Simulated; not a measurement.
Crystal: LiPd.

```
Pd Li
1.0
     2.97700    0.00000    0.00000
     0.00000    2.97700    0.00000
     0.00000    0.00000    2.97700
Pd Li
1 1
Direct
  0.50000 0.50000 0.50000
  0.00000 0.00000 0.00000
```

Base run:

- Program: an electronic-structure code
- Functional: PBEsol
- Potentials or basis: built-in PAW
- Cutoff: 420 eV (not typed: the program's choice for these potentials)
- k mesh: 9 × 9 × 9
- Occupations: fermi-dirac, width 0.05 eV
- Spin: no spin polarisation
- Hubbard terms: Pd d U = 6 eV

Its results: band gap on the k mesh none (metal or under the smearing width); pressure -2.3 GPa.

Question: The run is repeated on the same cell with these changes: hubbard terms from Pd d U = 6 eV to none; hubbard projectors from ortho-atomic (the default) to none. What comes out?

Answer: Band gap on the k mesh none (metal or under the smearing width); pressure -2.9 GPa.

Caveats: the PAW data sets come from PBE, with cores solved anew for the run's functional, which leaves a small shift of forces and pressure; U without spin polarisation on a metal has little footing (some runs); the U is typed as a test and isn't derived for this compound (some runs).

Wall time of the runs with 2 atoms in the input: PBEsol single point, 0.5 s; PBEsol+U single point, 0.85 s. They ran on 2 threads of Arm Neoverse V2. Each time covers all that its run computed. The hosts were shared, and the program was a development build.
